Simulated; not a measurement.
Sn: a faulty run and its cure

Someone meant to compute Sn with PBEsol, plane waves and PAW and wrote this input.

```yaml
crystal:
  lattice:
    - [-1.59075, 1.59075, 2.91565]
    - [1.59075, -1.59075, 2.91565]
    - [1.59075, 1.59075, -2.91565]
  atoms:
    - { symbol: Sn, position: [0.0, 0.0, 0.0] }
basis:
  ecutwfc: 420
kpoints:
  mp_grid: { grid: [18, 18, 18] }
hamiltonian:
  xc: pbesol
scf:
  occupations: { method: gaussian, width: 0.1 }
  max_iter: 12
  convergence: { dr2_threshold: "1e-19 eV" }
output:
  forces: true
  stress: true
  eigenvalues: true
```

Command:

```bash
dft run input.yaml --threads 1 --pin off --max-ram 2560MiB --backend cpu --events-out ev --progress --plain --runs-dir out
```

Output, shortened (HF is the Harris–Foulkes energy, dr2 the density residual in eV):

```text
Pseudopotential: Sn, paw, valence charge 14, recommended cutoff 420 eV (normal)
Crystal: 1 atom, lattice volume = 29.512 Å³
Basis set: ecut = 420 eV, 581 PW (Γ), exchange–correlation on 50×50×50 points (8 copies of the dense FFT grid, shifted against one another)
Bands: 11, of which v1, the nominal top of the filled ones, is band 7 counted from 1 (6 counted from 0)
Symmetry: 16 space group operations
Space group: I4/mmm (ITA 139), of the structure as read, at distance tolerance 3.1e-5 Å
k-points: 480 of 5832
PAW frozen core: Sn, regenerated for the run's functional, and the local potential with it (the file was generated under x = pbe(κ = 0.804, μ = 0.2195), c = pbe(β = 0.0667))
Initial density: superposition of atomic densities, corrected by the library's trained network
SCF iter   1: HF=-5949.681921 eV  Δρ=2.65e-3  dr2=1.26e-3
SCF iter   2: HF=-5949.680741 eV  Δρ=1.27e-3  dr2=3.37e-4
SCF iter   3: HF=-5949.680627 eV  Δρ=1.82e-4  dr2=8.43e-6
SCF iter   4: HF=-5949.680626 eV  Δρ=1.58e-4  dr2=6.84e-6
   ...
SCF iter  10: HF=-5949.680621 eV  Δρ=6.64e-9  dr2=1.02e-14
SCF iter  11: HF=-5949.680621 eV  Δρ=9.40e-10  dr2=2.37e-16
SCF iter  12: HF=-5949.680621 eV  Δρ=8.98e-11  dr2=1.78e-18
Error: did not converge after 12 iterations: dr2 = 1.78e-18 (threshold 1.00e-19), under the density mixer `msr1`, which `scf.mixing.algorithm: auto` chose by the deck's other keys (type `scf.mixing.algorithm: msr1` to keep it); raise `scf.max_iter`, which need not help a stalled SCF …
```

**Question.** Name the fault and the cure.

**Answer.** The fault is an SCF threshold too tight for the iterations allowed. The residual can't fall so far within the iterations allowed. The cure is the default threshold.

Mended input, as a difference:

```diff
 scf:
-  max_iter: 12
-  convergence: { dr2_threshold: "1e-19 eV" }
```

With the mended input the run converges and gives no gap, a pressure of -4.11 GPa.

The mended run took 23 s on 1 thread of Intel(R) Xeon(R) Processor @ 2.50GHz (Skylake/Cascade Lake), with other jobs on the host, peak memory 0.45 GiB.

This form isn't the element's structure at ambient conditions.